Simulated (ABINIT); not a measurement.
The system is CuO (Tenorite).

```
CELL_PARAMETERS angstrom
2.34465 -1.71340 0.00000
2.34465 1.71340 0.00000
-0.86055 0.00000 5.05944
ATOMIC_POSITIONS crystal
Cu 0.49680 0.00320 0.50000
Cu 0.00320 0.49680 0.00000
O 0.40560 0.57140 0.75370
O 0.57140 0.40560 0.25370
```

* Program: ABINIT 10.8.3 (patched build)
* Task: single point
* Functional: PBE
* Potentials or basis: JTH PAW PBE v2.0
* Cutoff: 707 eV
* k mesh: 10 × 10 × 5
* Occupations: fermi-dirac, width 0.05 eV
* Spin: no spin polarisation

On this cell: pressure 5.5 GPa; largest force 0.773 eV/Å; band gap on the k mesh none (metal or under the smearing width).

The same run follows on a disturbed copy (atoms moved at random, drawn with an rms of 0.05 Å):

```
Cu O
1.0
     2.34465   -1.71340    0.00000
     2.34465    1.71340    0.00000
    -0.86055    0.00000    5.05944
Cu O
2 2
Direct
  0.50570 0.99000 0.49524
  0.01154 0.50101 0.99728
  0.40012 0.57752 0.76099
  0.57635 0.41408 0.25814
```

**Question.** What does the disturbed cell give?

**Answer.** The energy (extrapolated to zero smearing) moves by +19.8 meV/atom; pressure 6.4 GPa; largest force 1.604 eV/Å; band gap on the k mesh none (metal or under the smearing width).

Forces on the atoms (eV/Å):
```
Cu  -0.215  0.232  0.891
Cu  -1.142  0.531  0.827
O    0.926 -0.752 -1.071
O    0.430 -0.011 -0.646
```

Stress tensor (GPa, compression positive):
```
 6.86 -0.02 -2.84
-0.02  6.56  0.77
-2.84  0.77  5.67
```

Caveats: the run has no spin polarisation; semilocal functionals often make such compounds metallic where correlation or magnetic order opens a gap, which also shifts bond lengths.

Of two timed runs behind this (PBE single point; inputs of 4 atoms), the shorter took 1.7 min of wall time and the longer 3 min, on 4 MPI ranks of Arm Neoverse V1. Launch command: `mpirun --bind-to none -np 4 abinit run.abi > log 2>&1`. The hosts were shared, so the times are rough.
